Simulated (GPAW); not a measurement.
## LuPd3 in GPAW: convergence with k mesh

LuPd3:

```
Lu Pd
1.0
     4.02900    0.00000    0.00000
     0.00000    4.02900    0.00000
     0.00000    0.00000    4.02900
Lu Pd
1 3
Direct
  0.00000 0.00000 0.00000
  0.50000 0.50000 0.00000
  0.50000 0.00000 0.50000
  0.00000 0.50000 0.50000
```

- Program: GPAW 26.7.0
- Task: convergence study
- Functional: PBE
- Potentials or basis: GPAW PAW data sets (gpaw-data 1.2.1)
- Cutoff: 800 eV
- Basis: pw
- k mesh: 2 × 2 × 2
- Occupations: fermi-dirac, width 0.05 eV
- Spin: no spin polarisation

These are the settings of the first run; the series varies k mesh, with any setting tied to it.

Hardware: 1 thread of Intel(R) Xeon(R) 6975P-C (Granite Rapids), on a shared host.

```csv
k mesh,"energy less the tightest run, at zero smearing (meV/atom)",pressure (GPa),SCF cycles,CPU time (s),peak memory (GiB)
2 × 2 × 2,-43.52,7.53,13,17,0.23
3 × 3 × 3,21.85,7.30,13,16,0.22
4 × 4 × 4,-14.35,7.15,12,33,0.25
5 × 5 × 5,-7.49,6.58,12,31,0.25
6 × 6 × 6,7.86,6.98,12,58,0.28
7 × 7 × 7,-5.28,7.08,12,58,0.28
9 × 9 × 9,0.00,7.04,12,97,0.33
```

Against the tightest run, the pressure stays within 0.1 GPa from 6 × 6 × 6 on. Not settled before the last step: the energy (to 1 meV/atom). Meshes of other sizes hit other points, so gaps and Fermi surfaces needn't settle smoothly. The tightest run that finished is the yardstick and may itself not be fully converged.

Caveat, for the tightest run too: one-centre terms of the f shell are cut off. The run has no spin-orbit coupling, so splittings on Lu are missing.
